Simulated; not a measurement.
Input and command of a calculation (plane waves; scalar-relativistic PAW potentials unless the input names others):

```yaml
crystal:
  lattice:
    - [5.1005865335, 0.0, 0.0]
    - [-2.5502932667, 4.4172375122, 0.0]
    - [0.0, 0.0, 27.0059130149]
  atoms:
    - { symbol: Ti, position: [0.0, 0.0, 0.2750120584] }
    - { symbol: Ti, position: [0.6666666667, 0.3333333333, 0.3023639357] }
    - { symbol: O, position: [0.0123775625, 0.7012895197, 0.3231927464] }
    - { symbol: O, position: [0.2987104803, 0.3110880427, 0.3231927464] }
    - { symbol: O, position: [0.6889119573, -0.0123775625, 0.3231927464] }
    - { symbol: Ti, position: [0.3333333333, 0.6666666667, 0.364442178] }
    - { symbol: Ti, position: [0.0, 0.0, 0.3748716856] }
    - { symbol: O, position: [0.3371757167, 0.9817576936, 0.4129323293] }
    - { symbol: O, position: [0.0182423064, 0.3554180231, 0.4129323293] }
    - { symbol: O, position: [0.6445819769, 0.6628242833, 0.4129323293] }
    - { symbol: Ti, position: [0.6666666667, 0.3333333333, 0.4509015885] }
    - { symbol: Ti, position: [0.3333333333, 0.6666666667, 0.4627760972] }
    - { symbol: O, position: [0.6666666718, 0.0201782398, 0.4999999993] }
    - { symbol: O, position: [0.9798217602, 0.646488432, 0.4999999993] }
    - { symbol: O, position: [0.353511568, 0.3333333282, 0.4999999993] }
    - { symbol: Ti, position: [0.0, 0.0, 0.5372239064] }
    - { symbol: Ti, position: [0.6666666667, 0.3333333333, 0.5490984121] }
    - { symbol: O, position: [-0.0038423824, 0.3112486528, 0.5870676712] }
    - { symbol: O, position: [0.6887513472, 0.6849089648, 0.5870676712] }
    - { symbol: O, position: [0.3150910352, 0.0038423824, 0.5870676712] }
    - { symbol: Ti, position: [0.3333333333, 0.6666666667, 0.6251283116] }
    - { symbol: Ti, position: [0.0, 0.0, 0.6355578214] }
    - { symbol: O, position: [0.3209557641, 0.3555786267, 0.676807254] }
    - { symbol: O, position: [0.6444213733, 0.9653771374, 0.676807254] }
    - { symbol: O, position: [0.0346228626, 0.6790442359, 0.676807254] }
    - { symbol: Ti, position: [0.6666666667, 0.3333333333, 0.6976360605] }
    - { symbol: Ti, position: [0.3333333333, 0.6666666667, 0.7249879441] }
basis:
  ecutwfc: 420
kpoints:
  mp_grid: { grid: [9, 8, 2] }
hamiltonian:
  xc: pbe
scf:
  occupations: { method: gaussian, width: 0.1 }
  max_iter: 60
output:
  forces: true
  eigenvalues: true
efield:
  axis: 3
  dipole_correction: true
  ramp_width: 0.04
```

```bash
dft run input.yaml --threads 4 --pin off --max-ram 10240MiB --backend cpu --events-out ev --progress --plain --runs-dir out
```

Abridged log:
```
Warning: crystal.symmetry: narrowed to the stabiliser of the k-point mesh — unitary ops 3 → 1; excluded 2 operations that carry a point of the 9×8×2 mesh (shift [0, 0, 0]) off the mesh (the run samples exactly the mesh kpoints.mp_grid names, as under crystal.symmetry.detect: false, and its converged state has the mesh's symmetry, not the crystal's; ε∞, the Born charges and the force constants of a linear response (`dielectric:` by the response, `phonons.method: dfpt`) are averaged over those of the crystal's operations that the state keeps within a tolerance, where `mesh_tensors`, `unaveraged_ ...
Basis set: ecut = 420 eV, 11989 PW (Γ), exchange–correlation on 72×72×384 points (8 copies of the dense FFT grid, shifted against one another)
Bands: 144, of which v1, the nominal top of the filled ones, is band 117 counted from 1 (116 counted from 0)
Symmetry: 1 space group operations
k-points: 74 of 144 (time reversal used)
SCF iter   1: F=—  HF=-38535.347695 eV  |F-HF|=—  |Δ(HF+E_count)|=         —  Δρ=1.64e-2  dr2=1.53e1  ethr=1.77e-3  p=0.000 e·Å  D=4.92e-9 V/Å  ΔV_dip= 0.00 eV  dr2_dipole=7.36e-6  V_vac-E_F(+/−)=3.49/3.49 eV  ⟨swp⟩=7.4  Hψ=44528  notcnv=0
efield: sawtooth ramp at fractional position 0.9800 (placed from the atoms, in the widest stretch of the axis that holds none; the zero of the levels goes with the place), width 0.0400; the density the first Hamiltonian is built on has a dipole p = 0.000 e·Å; the dipole correction subtracts the counter field D = 4.92e-9 V/Å, which shifts the + side's vacuum level by  0.00 eV against the − side's; the planar-averaged density in the ramp window peaks in size at 1.2e-4 e/Å³
SCF iter   2: F=—  HF=-38535.179685 eV  |F-HF|=—  |Δ(HF+E_count)|=   1.68e-1  Δρ=4.63e-3  dr2=2.26e-1  ethr=1.77e-3  p=0.000 e·Å  D=2.07e-5 V/Å  ΔV_dip= 0.00 eV  dr2_dipole=1.06e-7  V_vac-E_F(+/−)=3.87/3.87 eV  ⟨swp⟩=2.0  Hψ=13122  notcnv=0  defer=861
SCF iter   3: F=—  HF=-38535.190149 eV  |F-HF|=—  |Δ(HF+E_count)|=   1.05e-2  Δρ=2.22e-3  dr2=4.88e-2  ethr=9.67e-5  p= 0.000 e·Å  D=-7.39e-6 V/Å  ΔV_dip=0.00 eV  dr2_dipole=1.05e-7  V_vac-E_F(+/−)=3.96/3.96 eV  ⟨swp⟩=2.6  Hψ=19265  notcnv=0  defer=872
SCF iter   4: F=—  HF=-38535.186826 eV  |F-HF|=—  |Δ(HF+E_count)|=   3.32e-3  Δρ=7.19e-4  dr2=5.59e-3  ethr=2.08e-5  p= 0.000 e·Å  D=-2.34e-6 V/Å  ΔV_dip=0.00 eV  dr2_dipole=2.45e-8  V_vac-E_F(+/−)=3.97/3.97 eV  ⟨swp⟩=2.0  Hψ=13826  notcnv=0  defer=872
SCF iter   5: F=—  HF=-38535.186788 eV  |F-HF|=—  |Δ(HF+E_count)|=   3.80e-5  Δρ=3.53e-4  dr2=1.26e-3  ethr=2.39e-6  p= 0.000 e·Å  D=-5.57e-7 V/Å  ΔV_dip=0.00 eV  dr2_dipole=2.04e-9  V_vac-E_F(+/−)=3.97/3.97 eV  ⟨swp⟩=2.1  Hψ=14547  notcnv=0  defer=872
SCF iter   6: F=—  HF=-38535.186788 eV  |F-HF|=—  |Δ(HF+E_count)|=   6.40e-7  Δρ=1.16e-4  dr2=3.34e-4  ethr=5.39e-7  p= 0.000 e·Å  D=-3.48e-7 V/Å  ΔV_dip=0.00 eV  dr2_dipole=2.92e-11  V_vac-E_F(+/−)=3.98/3.98 eV  ⟨swp⟩=2.0  Hψ=14564  notcnv=0  defer=872
SCF iter   7: F=—  HF=-38535.186799 eV  |F-HF|=—  |Δ(HF+E_count)|=   1.08e-5  Δρ=3.85e-5  dr2=3.92e-5  ethr=1.43e-7  p=0.000 e·Å  D=1.21e-7 V/Å  ΔV_dip= 0.00 eV  dr2_dipole=3.02e-10  V_vac-E_F(+/−)=3.98/3.98 eV  ⟨swp⟩=2.0  Hψ=13025  notcnv=0  defer=872
SCF iter   8: F=—  HF=-38535.186663 eV  |F-HF|=—  |Δ(HF+E_count)|=   1.35e-4  Δρ=1.31e-5  dr2=3.13e-6  ethr=1.68e-8  p=0.000 e·Å  D=4.52e-7 V/Å  ΔV_dip= 0.00 eV  dr2_dipole=9.65e-12  V_vac-E_F(+/−)=3.98/3.98 eV  ⟨swp⟩=2.0  Hψ=13496  notcnv=0  defer=870
SCF iter   9: F=—  HF=-38535.186664 eV  |F-HF|=—  |Δ(HF+E_count)|=   9.87e-7  Δρ=4.69e-6  dr2=3.67e-7  ethr=1.34e-9  p=0.000 e·Å  D=5.93e-7 V/Å  ΔV_dip= 0.00 eV  dr2_dipole=3.65e-12  V_vac-E_F(+/−)=3.98/3.98 eV  ⟨swp⟩=2.4  Hψ=13779  notcnv=0  defer=870
SCF iter  10: F=-38535.186664 eV  HF=-38535.186664 eV  |F-HF|=2.04e-10  |Δ(HF+E_count)|=   1.98e-7  Δρ=1.68e-6  dr2=2.76e-8  ethr=4.27e-11  p=0.000 e·Å  D=6.20e-7 V/Å  ΔV_dip= 0.00 eV  dr2_dipole=1.58e-12  V_vac-E_F(+/−)=3.98/3.98 eV  ⟨swp⟩=15.3  Hψ=46766  notcnv=0
SCF 1 converged in 10 iterations: F = -38535.186664 eV  dr2 = 2.76e-8
SCF converged after 10 iterations
Free energy (F): -38535.186664 eV
Harris-Foulkes:  -38535.186664 eV  (|F-HF|=2.04e-10)
Internal energy: -38535.103710 eV  (E = F + TS)
E sigma→0 (E₀):  -38535.145187 eV
Entropy (-TS):   -0.082954 eV (-3.072 meV/atom)
Fermi energy:    4.679795 eV
Dipole field:    D =  0.000000 V/Å  (p = -0.000001 e·Å, saw-weighted, corrected)
Work function:   Φ+ = 3.9783 eV   Φ− = 3.9783 eV
Levels:          The Fermi level and band energies are counted from a zero that moves with the ramp; work functions are not
--- Forces (eV/Å), atoms counted from 1 ---
  atom   1  Ti     0.00000813     0.00002882     0.00097882
  atom   2  Ti    -0.00014196     0.00005496    -0.00045415
  atom   3  O     -0.00013722    -0.00038497     0.00060706
  atom   4  O      0.00046308    -0.00002749     0.00046168
  atom   5  O     -0.00004568     0.00049501     0.00044768
  atom   6  Ti     0.00003539    -0.00011683    -0.00151665
  atom   7  Ti    -0.00008709    -0.00018352    -0.00445734
  atom   8  O     -0.00014453    -0.00179317     0.00113113
  atom   9  O      0.00169289     0.00107550     0.00132581
  atom  10  O     -0.00154112     0.00096932     0.00117565
  atom  11  Ti    -0.00008712     0.00001973    -0.00539648
  atom  12  Ti     0.00000585    -0.00024303    -0.00530730
  atom  13  O     -0.00072965     0.00116384     0.00001616
  atom  14  O     -0.00075195    -0.00110870    -0.00004205
  atom  15  O      0.00134831     0.00005843     0.00005105
  atom  16  Ti     0.00021077     0.00005999     0.00523838
  atom  17  Ti    -0.00001399     0.00006989     0.00544217
  atom  18  O      0.00162766    -0.00090328    -0.00118007
  atom  19  O     -0.00020644     0.00169447    -0.00114920
  atom  20  O     -0.00170500    -0.00092017    -0.00131345
  atom  21  Ti     0.00014893     0.00012351     0.00444984
  atom  22  Ti     0.00020766    -0.00001791     0.00150569
  atom  23  O      0.00039785    -0.00004460    -0.00061921
  atom  24  O     -0.00038810     0.00027113    -0.00050444
  atom  25  O     -0.00000186    -0.00043242    -0.00040693
  atom  26  Ti    -0.00015042     0.00012902     0.00053658
  atom  27  Ti    -0.00001181    -0.00003901    -0.00102026
```

One setting here is unusual or wrong in general: a mesh that breaks the symmetry (kpoints.mp_grid.grid: [9, 9, 1] → [9, 8, 2]). For this cell it did little harm to the result: the run converged in 10 SCF iterations with an energy at zero smearing 0.01 meV/atom below the reference's, largest force 0.005 eV/Å, no gap on the mesh. The program drops the symmetry operations that the mesh breaks, which leaves more k-points to solve, 74 here. A reference run on usual settings, whose relaxation ended at this geometry, converged, and the end of its own relaxation has largest force 0.006 eV/Å, no gap on the mesh.

It took 5.2 min on 4 threads of Intel(R) Xeon(R) Processor @ 2.50GHz (Skylake/Cascade Lake) (shared host), peak memory 4.7 GiB.